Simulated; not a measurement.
NbIr: relaxation of cell and atoms

Level of theory: DFT, PBE, all-electron LAPW, scalar-relativistic.

Command: `dft run input.yaml --threads 1 --pin off --max-ram 2048MiB --backend cpu --events-out ev --progress --plain --runs-dir out` The run took 73 s on 1 thread of Intel(R) Xeon(R) 6975P-C (Granite Rapids), on a shared host, peak memory 0.59 GiB.

```yaml
crystal:
  lattice:
    - [2.8491510539, 0.0, 0.0]
    - [0.0, 2.8491510539, 0.0]
    - [0.0, 0.0, 3.8350157136]
  atoms:
    - { symbol: Nb, position: [0.5, 0.5, 0.5] }
    - { symbol: Ir, position: [0.0, 0.0, 0.0] }
kpoints:
  mp_grid: { grid: [11, 11, 9] }
scf:
  occupations: { method: fermi_dirac, width: 0.05 }
hamiltonian:
  xc: pbe
  pseudopotentials: { kind: all_electron, lapw: { basis_error: 0.001 } }
output:
  forces: true
  stress: true
relax:
  f_tol: 0.005
  max_steps: 80
  cell: {}
```

Spin–orbit coupling is left out, though it moves levels of the heavy atoms by tenths of an eV or more.

The cell is the one relaxed in the Materials Project (mp-1359); entries there can be hypothetical. The listed cell was then made from it by scaling, straining or moving an atom.

Each frame lists the cell vectors (Å), then Cartesian positions (Å); symmetry keeps all forces zero. Free energies count from the first step, -588972.7556 eV.

The walk took 5 evaluations in all; steps that aren't listed are left out.

Step 1: E = 0.0 meV, P = 8.69 GPa

```
cell 2.8492 0.0000 0.0000 0.0000 2.8492 0.0000 0.0000 0.0000 3.8350
Nb    1.4246    1.4246    1.9175
Ir    0.0000    0.0000    0.0000
```

Step 2:

```
cell 2.9381 0.0000 0.0000 0.0000 2.9381 0.0000 0.0000 0.0000 3.9879
Nb    1.4691    1.4691    1.9940
Ir    0.0000    0.0000    0.0000
```

Step 3: E = -25.7 meV, P = -1.03 GPa

```
cell 2.8791 0.0000 0.0000 0.0000 2.8791 0.0000 0.0000 0.0000 3.8893
Nb    1.4396    1.4396    1.9446
Ir    0.0000    0.0000    0.0000
```

Q: Give the energy, pressure of step 2.

A: E = +94.1 meV, P = -15.47 GPa, step rejected
```
Nb    1.4691    1.4691    1.9940
Ir    0.0000    0.0000    0.0000
```

Q: How does the relaxation end?

A: It converges, with a = 2.876 Å, b = 2.876 Å, c = 3.881 Å, α = 90.00°, β = 90.00°, γ = 90.00° (conventional cell, space group P4/mmm). The last solve (on a basis chosen afresh for the final cell, so its energy is not quite comparable) gives E = -26.1 meV, P = -0.01 GPa:
```
cell 2.8765 0.0000 0.0000 0.0000 2.8765 0.0000 0.0000 0.0000 3.8814
Nb    1.4382    1.4382    1.9407
Ir    0.0000    0.0000    0.0000
```
